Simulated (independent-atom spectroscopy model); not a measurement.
Simulated for a thin foil from relativistic binary-encounter-Bethe cross sections with tabulated yields, Coster-Kronig feeding and branching; no absorption or detector response. Only a fixed set of main lines is modelled (Kα, Kβ; from Sc Lℓ, Lη, Lα, Lβ1-4,6,15, Lγ1-3; from Gd Mα and Mβ, which are rough), and Siegbahn partners within 80 eV are merged at their weighted mean. Lines under 0.5 % are left out. Conditions: 200 keV beam, spectrum up to 10 keV.

Question: Every element of the compound shows at least one peak. Which elements are present, and in what ratio?

```csv
energy (keV),relative intensity
1.645,100.0
1.699,29.6
1.740,98.4
1.836,2.7
6.960,2.5
7.893,55.1
8.139,0.62
8.905,4.5
9.023,0.59
9.023,23.6
9.163,5.8
9.346,9.6
```

In this model the signal per atom, relative to the largest, is 1.00 for the peak at 1.645, 0.492 for the peak at 1.740.

Answer: HfSi₂. Assignments: 1.645 Hf Mα1,2, 1.699 Hf Mβ, 1.740 Si Kα1,2, 1.836 Si Kβ1,3, 6.960 Hf Lℓ, 7.893 Hf Lα1,2, 8.139 Hf Lη, 8.905 Hf Lβ4, 9.023 Hf Lβ6, 9.023 Hf Lβ1, 9.163 Hf Lβ3, 9.346 Hf Lβ2,15. Intensity over signal per atom gives Hf 100.0/1.00 ≈ 100, Si 98.4/0.492 ≈ 200, in the ratio 1 : 2.
